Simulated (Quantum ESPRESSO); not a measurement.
# TiPd (P4/mmm) in Quantum ESPRESSO: notebook

Aim: see how the results for TiPd move with the level of theory and the settings. Levels: PBEsol+rVV10, PBEsol+D4. Tasks: relaxation of cell and atoms.

Everything below comes from runs of Quantum ESPRESSO 7.5. Logs are shortened: lines on timing, memory, paths and dates and some standing lists are left out, and cuts for length are marked.

### 1 Starting point

The structure is tetragonal, space group P4/mmm (No. 123). Conventional cell: a = 2.815 Å, b = 2.815 Å, c = 3.866 Å, α = 90.00°, β = 90.00°, γ = 90.00°. Around Pd (site symmetry 4/mmm) lie 8 Ti at 2.77 Å and 4 Pd at 2.81 Å. Ti (site symmetry 4/mmm) is surrounded by 8 Pd at 2.77 Å and 4 Ti at 2.81 Å.

The cell comes from a database or a generator and needn't be the stable form of this composition.

### 2 Relaxation of cell and atoms, PBEsol+rVV10

The input, run.py:

```python
import numpy as np
from ase.calculators.espresso import Espresso, EspressoProfile
from ase.io import read

atoms = read('POSCAR')

input_data = {
    'control': {'calculation': 'scf', 'prefix': 'pwscf', 'outdir': './tmp', 'tprnfor': True, 'tstress': True, 'disk_io': 'low'},
    'system': {'ecutwfc': 45.0, 'ecutrho': 360.0, 'nbnd': 21, 'input_dft': 'sla+pw+psx+psc+vv10', 'occupations': 'smearing', 'smearing': 'fd', 'degauss': 0.00367493},
    'electrons': {'conv_thr': 4e-10, 'electron_maxstep': 120, 'mixing_beta': 0.5},
}
pseudopotentials = {'Pd': 'pd_pbesol_v1.4.uspp.F.UPF', 'Ti': 'ti_pbesol_v1.4.uspp.F.UPF'}
profile = EspressoProfile(command='mpirun -n 2 pw.x -nk 2', pseudo_dir='pseudo')
dft = Espresso(profile=profile, input_data=input_data, pseudopotentials=pseudopotentials, kpts=(9, 9, 7), koffset=(0, 0, 0))
atoms.calc = dft

from ase.optimize import LBFGS
from ase.filters import FrechetCellFilter
done = LBFGS(FrechetCellFilter(atoms), trajectory='opt.traj').run(fmax=0.02, steps=30)
print('converged', done)
print('cell (A)', np.round(atoms.cell.cellpar(), 5))
print(f'energy {atoms.get_potential_energy():.8f} eV')
print('forces (eV/A)')
print(np.round(atoms.get_forces(), 6))
print('stress (eV/A^3, Voigt)')
print(np.round(atoms.get_stress(), 8))
print(f'Fermi level {dft.get_fermi_level():.4f} eV')
```

The input, POSCAR:

```
TiPd
1.0
    2.8147090400      0.0000000000      0.0000000000
    0.0000000000      2.8147090400      0.0000000000
    0.0000000000      0.0000000000      3.8657642400
Pd Ti
1 1
Direct
    0.5000000000      0.5000000000      0.5000000000
    0.0000000000      0.0000000000      0.0000000000
```

Potentials or basis: GBRV 1.5 PBEsol.

Launch:

```bash
$ OMP_NUM_THREADS=1 python run.py
```

Log:

```text
Step          Energy          fmax
LBFGS:    0    -4322.767574        0.844761
LBFGS:    1    -4322.788738        0.558192
LBFGS:    2    -4322.803588        0.035868
LBFGS:    3    -4322.803725        0.001126
converged True
cell (A) [ 2.77238  2.77238  3.80026 90.      90.      90.     ]
energy -4322.80372462 eV
forces (eV/A)
[[0. 0. 0.]
 [0. 0. 0.]]
stress (eV/A^3, Voigt)
[ 7.713e-05  7.713e-05  2.754e-05 -0.000e+00 -0.000e+00 -0.000e+00]
Fermi level 18.0422 eV
```

espresso.pwi:

```text
&CONTROL
   calculation      = 'scf'
   tstress          = .true.
   tprnfor          = .true.
   outdir           = './tmp'
   prefix           = 'pwscf'
   disk_io          = 'low'
   pseudo_dir       = 'pseudo'
/
&SYSTEM
   nbnd             = 21
   ecutwfc          = 45.0
   ecutrho          = 360.0
   occupations      = 'smearing'
   degauss          = 0.00367493
   smearing         = 'fd'
   input_dft        = 'sla+pw+psx+psc+vv10'
   ntyp             = 2
   nat              = 2
   ibrav            = 0
/
&ELECTRONS
   electron_maxstep = 120
   conv_thr         = 4e-10
   mixing_beta      = 0.5
/
&IONS
/
&CELL
/
&FCP
/
&RISM
/
ATOMIC_SPECIES
Pd 106.42 pd_pbesol_v1.4.uspp.F.UPF
Ti 47.867 ti_pbesol_v1.4.uspp.F.UPF

K_POINTS automatic
9 9 7  0 0 0

CELL_PARAMETERS angstrom
2.77238012937326 0.00000000000000 0.00000000000000
0.00000000000000 2.77238012937326 0.00000000000000
0.00000000000000 0.00000000000000 3.80026452031937

ATOMIC_POSITIONS angstrom
Pd 1.3861900647 1.3861900647 1.9001322602  
Ti 0.0000000000 0.0000000000 0.0000000000
```

espresso.pwo:

```text
This program is part of the open-source Quantum ESPRESSO suite
     for quantum simulation of materials; please cite
         "P. Giannozzi et al., J. Phys.:Condens. Matter 21 395502 (2009);
         "P. Giannozzi et al., J. Phys.:Condens. Matter 29 465901 (2017);
         "P. Giannozzi et al., J. Chem. Phys. 152 154105 (2020);
     in publications or presentations arising from this work. More details at

Warning: card &CELL ignored
Warning: card &FCP ignored
Warning: card &RISM ignored

     IMPORTANT: XC functional enforced from input :
     Exchange-correlation= SLA+PW+PSX+PSC+VV10
                           (   1   4  10   8  26   0   0)
     Any further DFT definition will be discarded
     Please, verify this is what you really want

     Message from routine setup:
     using ibrav=0 with symmetry is DISCOURAGED, use correct ibrav instead

     K-points division:     npool     =       2
     Subspace diagonalization in iterative solution of the eigenvalue problem:
     a serial algorithm will be used

     G-vector sticks info
     --------------------
     sticks:   dense  smooth     PW     G-vecs:    dense   smooth      PW
     Sum         793     401    121                22755     7999    1465

     Using Slab Decomposition

     bravais-lattice index     =            0
     lattice parameter (alat)  =       5.2390  a.u.
     unit-cell volume          =     197.1133 (a.u.)^3
     number of atoms/cell      =            2
     number of atomic types    =            2
     number of electrons       =        28.00
     number of Kohn-Sham states=           21
     kinetic-energy cutoff     =      45.0000  Ry
     charge density cutoff     =     360.0000  Ry
     scf convergence threshold =      4.0E-10
     mixing beta               =       0.5000
     number of iterations used =            8  plain     mixing
     Exchange-correlation= SLA+PW+PSX+PSC+VV10
                           (   1   4  10   8  26   0   0)

     celldm(1)=   5.239039  celldm(2)=   0.000000  celldm(3)=   0.000000
     celldm(4)=   0.000000  celldm(5)=   0.000000  celldm(6)=   0.000000

     crystal axes: (cart. coord. in units of alat)
               a(1) = (   1.000000   0.000000   0.000000 )
               a(2) = (   0.000000   1.000000   0.000000 )
               a(3) = (   0.000000   0.000000   1.370759 )

     reciprocal axes: (cart. coord. in units 2 pi/alat)
               b(1) = (  1.000000  0.000000  0.000000 )
               b(2) = (  0.000000  1.000000  0.000000 )
               b(3) = (  0.000000  0.000000  0.729523 )
[... 103 lines left out ...]

     Dense  grid:    22755 G-vectors     FFT dimensions: (  32,  32,  45)

     Smooth grid:     7999 G-vectors     FFT dimensions: (  24,  24,  32)

     Check: negative core charge=   -0.000008

     Initial potential from superposition of free atoms

     starting charge      26.5000, renormalised to      28.0000

     negative rho (up, down):  7.833E-02 0.000E+00

Carrying out rVV10 run using the following parameters:
Nqs =      20    Nr_points =    1024   r_max =   100.000
b_value =  6.30000    beta =  0.00901
     q_mesh =  0.00010000  0.00030000  0.00058939  0.00100810
               0.00161396  0.00249058  0.00375900  0.00559430
               0.00824984  0.01209221  0.01765183  0.02569619
               0.03733578  0.05417739  0.07854596  0.11380545
               0.16482331  0.23864234  0.34545298  0.50000000

Gradients computed in Reciprocal space

     Starting wfcs are   22 randomized atomic wfcs

     Self-consistent Calculation

     iteration #  1     ecut=    45.00 Ry     beta= 0.50
     Davidson diagonalization with overlap
     ethr =  1.00E-02,  avg # of iterations =  3.6

     negative rho (up, down):  7.138E-02 0.000E+00
[... 130 lines left out ...]
     iteration # 16     ecut=    45.00 Ry     beta= 0.50
     Davidson diagonalization with overlap
     ethr =  2.21E-11,  avg # of iterations =  2.0

     negative rho (up, down):  7.803E-02 0.000E+00

     End of self-consistent calculation

          k = 0.0000 0.0000 0.0000 (  1031 PWs)   bands (ev):

   -38.6235 -32.9748 -32.7879 -32.7879 -15.0455 -14.6617 -14.6617  10.4248
    12.3620  12.5364  14.9867  14.9867  16.1388  17.5392  18.7484  20.9850
    20.9850  21.2640  21.2797  29.7585  30.3846
[... 351 lines left out ...]
   -38.4818 -32.9643 -32.9639 -32.9383 -15.1426 -15.1416 -14.9544  12.7692
    13.5531  13.6011  14.9938  16.2615  16.4227  16.8546  17.6639  20.2345
    21.8806  25.0811  26.3148  26.3833  27.7843

     the Fermi energy is    18.0422 ev

!    total energy              =    -317.72024135 Ry
     estimated scf accuracy    <          3.5E-10 Ry
     smearing contrib. (-TS)   =      -0.00125620 Ry
     internal energy E=F+TS    =    -317.71898515 Ry

     The total energy is F=E-TS. E is the sum of the following terms:
     one-electron contribution =     -79.54085292 Ry
     hartree contribution      =      58.37492440 Ry
     xc contribution           =     -48.92379518 Ry
     ewald contribution        =    -247.62926146 Ry

     convergence has been achieved in  16 iterations

     negative rho (up, down):  7.803E-02 0.000E+00

     Forces acting on atoms (cartesian axes, Ry/au):

     atom    1 type  1   force =     0.00000000    0.00000000    0.00000000
     atom    2 type  2   force =     0.00000000    0.00000000    0.00000000

     Total force =     0.000000     Total SCF correction =     0.000000

     Computing stress (Cartesian axis) and pressure

     negative rho (up, down):  7.803E-02 0.000E+00
          total   stress  (Ry/bohr**3)                   (kbar)     P=       -0.10
  -0.00000084   0.00000000   0.00000000           -0.12        0.00        0.00
   0.00000000  -0.00000084   0.00000000            0.00       -0.12        0.00
   0.00000000   0.00000000  -0.00000030            0.00        0.00       -0.04

=------------------------------------------------------------------------------=
   JOB DONE.
=------------------------------------------------------------------------------=
```

Wall time 87 s (2 MPI ranks of Arm Neoverse V1, shared host); peak memory 0.22 GiB.

What came out:

* Free energy: -4322.8041 eV
* Relaxed volume: 14.60 Å³/atom
* Relaxed cell: a = 2.772 Å, b = 2.772 Å, c = 3.800 Å, α = 90.00°, β = 90.00°, γ = 90.00°
* Space group after relaxing (to 0.05 Å): P4/mmm (No. 123)
* Energy gained by relaxing: 18.1 meV/atom
* Ionic steps: 4
* Pressure after relaxing: 0.0 GPa
* Band gap on the k mesh: none (metal or under the smearing width)

Step by step:
| step | energy change (eV) | largest force (eV/Å) | pressure (GPa) | volume (Å³) |
| --- | --- | --- | --- | --- |
| 1 | 0.0000 | 0.0000 | -8.17 | 30.63 |
| 2 | -0.0212 | 0.0000 | -5.49 | 30.12 |
| 3 | -0.0360 | 0.0000 | 0.36 | 29.15 |
| 4 | -0.0362 | 0.0000 | -0.01 | 29.21 |

Final structure:
```
Pd Ti
1.0
     2.77238    0.00000    0.00000
     0.00000    2.77238    0.00000
     0.00000    0.00000    3.80026
Pd Ti
1 1
Direct
  0.50000 0.50000 0.50000
  0.00000 0.00000 0.00000
```

Levels at points of the mesh, in eV from the Fermi level:
| k point | band 12 | band 13 | band 14 | band 15 | band 16 | band 17 |
| --- | --- | --- | --- | --- | --- | --- |
| (0.00, 0.00, 0.00) | -3.06 | -1.90 | -0.50 | 0.71 | 2.94 | 2.94 |

Caveat: rVV10's parameter b was fitted to another functional; pairwise dispersion overbinds metals, which lowers pressure and volume.

### 3 Relaxation of cell and atoms, PBEsol+D4

The input, run.py:

```python
import numpy as np
from ase.calculators.espresso import Espresso, EspressoProfile
from ase.io import read

atoms = read('POSCAR')

input_data = {
    'control': {'calculation': 'scf', 'prefix': 'pwscf', 'outdir': './tmp', 'tprnfor': True, 'tstress': True, 'disk_io': 'low'},
    'system': {'ecutwfc': 45.0, 'ecutrho': 360.0, 'nbnd': 21, 'occupations': 'smearing', 'smearing': 'fd', 'degauss': 0.00367493},
    'electrons': {'conv_thr': 4e-10, 'electron_maxstep': 120, 'mixing_beta': 0.5},
}
pseudopotentials = {'Pd': 'pd_pbesol_v1.4.uspp.F.UPF', 'Ti': 'ti_pbesol_v1.4.uspp.F.UPF'}
profile = EspressoProfile(command='mpirun -n 2 pw.x -nk 2', pseudo_dir='pseudo')
dft = Espresso(profile=profile, input_data=input_data, pseudopotentials=pseudopotentials, kpts=(9, 9, 7), koffset=(0, 0, 0))
from ase.calculators.mixing import SumCalculator
from dftd4.ase import DFTD4
d4 = DFTD4(method='pbesol')
atoms.calc = SumCalculator([dft, d4])

from ase.optimize import FIRE
from ase.filters import FrechetCellFilter
done = FIRE(FrechetCellFilter(atoms), trajectory='opt.traj').run(fmax=0.02, steps=30)
print('converged', done)
print('cell (A)', np.round(atoms.cell.cellpar(), 5))
print(f'energy {atoms.get_potential_energy():.8f} eV')
print('forces (eV/A)')
print(np.round(atoms.get_forces(), 6))
print('stress (eV/A^3, Voigt)')
print(np.round(atoms.get_stress(), 8))
print(f'Fermi level {dft.get_fermi_level():.4f} eV')
print(f'D4 part {d4.get_potential_energy(atoms):.8f} eV')
atoms.write('final.traj')
```

POSCAR is that of step 2.

Potentials or basis: GBRV 1.5 PBEsol.

Launch:

```bash
$ OMP_NUM_THREADS=1 python run.py
```

Log:

```text
Step          Energy          fmax
FIRE:    0    -4325.227332        0.635494
FIRE:    1    -4325.235607        0.491301
FIRE:    2    -4325.244584        0.226628
FIRE:    3    -4325.245526        0.110545
FIRE:    4    -4325.245622        0.104001
FIRE:    5    -4325.245803        0.090707
FIRE:    6    -4325.246019        0.072060
FIRE:    7    -4325.246225        0.049090
FIRE:    8    -4325.246396        0.023753
FIRE:    9    -4325.246468        0.016942
converged True
cell (A) [ 2.78514  2.78514  3.81401 90.      90.      90.     ]
energy -4325.24646798 eV
forces (eV/A)
[[ 0.  0. -0.]
 [ 0. -0.  0.]]
stress (eV/A^3, Voigt)
[ 0.00019179  0.00019179  0.0011453  -0.         -0.         -0.        ]
Fermi level 17.8041 eV
D4 part -0.40441221 eV
```

espresso.pwi:

```text
&CONTROL
   calculation      = 'scf'
   tstress          = .true.
   tprnfor          = .true.
   outdir           = './tmp'
   prefix           = 'pwscf'
   disk_io          = 'low'
   pseudo_dir       = 'pseudo'
/
&SYSTEM
   nbnd             = 21
   ecutwfc          = 45.0
   ecutrho          = 360.0
   occupations      = 'smearing'
   degauss          = 0.00367493
   smearing         = 'fd'
   ntyp             = 2
   nat              = 2
   ibrav            = 0
/
&ELECTRONS
   electron_maxstep = 120
   conv_thr         = 4e-10
   mixing_beta      = 0.5
/
&IONS
/
&CELL
/
&FCP
/
&RISM
/
ATOMIC_SPECIES
Pd 106.42 pd_pbesol_v1.4.uspp.F.UPF
Ti 47.867 ti_pbesol_v1.4.uspp.F.UPF

K_POINTS automatic
9 9 7  0 0 0

CELL_PARAMETERS angstrom
2.78514044796767 0.00000000000000 0.00000000000000
0.00000000000000 2.78514044796766 -0.00000000000000
-0.00000000000000 0.00000000000000 3.81400878958375

ATOMIC_POSITIONS angstrom
Pd 1.3925702240 1.3925702240 1.9070043948  
Ti 0.0000000000 0.0000000000 0.0000000000
```

espresso.pwo:

```text
This program is part of the open-source Quantum ESPRESSO suite
     for quantum simulation of materials; please cite
         "P. Giannozzi et al., J. Phys.:Condens. Matter 21 395502 (2009);
         "P. Giannozzi et al., J. Phys.:Condens. Matter 29 465901 (2017);
         "P. Giannozzi et al., J. Chem. Phys. 152 154105 (2020);
[... 707 lines left out ...]
   0.00000000   0.00013724   0.00000000            0.00       20.19        0.00
   0.00000000   0.00000000   0.00012593            0.00        0.00       18.52

=------------------------------------------------------------------------------=
   JOB DONE.
=------------------------------------------------------------------------------=
```

It took 3.2 min on 2 MPI ranks of Arm Neoverse V1, shared host; peak memory 0.2 GiB.

Results:

```
Free energy                            : -4325.2468 eV
Relaxed volume                         : 14.79 Å³/atom
Relaxed cell                           : a = 2.785 Å, b = 2.785 Å, c = 3.814 Å, α = 90.00°, β = 90.00°, γ = 90.00°
Space group after relaxing (to 0.05 Å) : P4/mmm (No. 123)
Energy gained by relaxing              : 9.6 meV/atom
Ionic steps                            : 10
Pressure after relaxing                : -0.1 GPa
Band gap on the k mesh                 : none (metal or under the smearing width)
Dispersion energy per atom             : -0.202 eV
```

Stress tensor (GPa, compression positive):
```
-0.03  0.00  0.00
 0.00 -0.03  0.00
 0.00  0.00 -0.18
```

The path:
```tsv
step	energy change (eV)	largest force (eV/Å)	pressure (GPa)	volume (Å³)
1	0.0000	0.0000	-5.93	30.63
2	-0.0083	0.0000	-4.59	30.37
3	-0.0173	0.0000	-2.07	29.91
4	-0.0182	0.0000	1.19	29.38
5	-0.0183	0.0000	1.11	29.39
6	-0.0185	0.0000	0.96	29.42
7	-0.0187	0.0000	0.75	29.45
8	-0.0189	0.0000	0.49	29.49
9	-0.0191	0.0000	0.21	29.54
10	-0.0191	0.0000	-0.08	29.59
```

Final structure:
```xyz
2
Lattice="2.7851 0.0000 0.0000 0.0000 2.7851 0.0000 0.0000 0.0000 3.8140" Properties=species:S:1:pos:R:3 pbc="T T T"
Pd    1.3926    1.3926    1.9070
Ti    0.0000    0.0000    0.0000
```

Levels at points of the mesh, in eV from the Fermi level:
```
           k point  band 12  band 13  band 14  band 15  band 16  band 17
(0.00, 0.00, 0.00)    -3.02    -1.90    -0.49     0.69     2.87     2.87
```

Caveat: pairwise dispersion overbinds metals, which lowers pressure and volume.
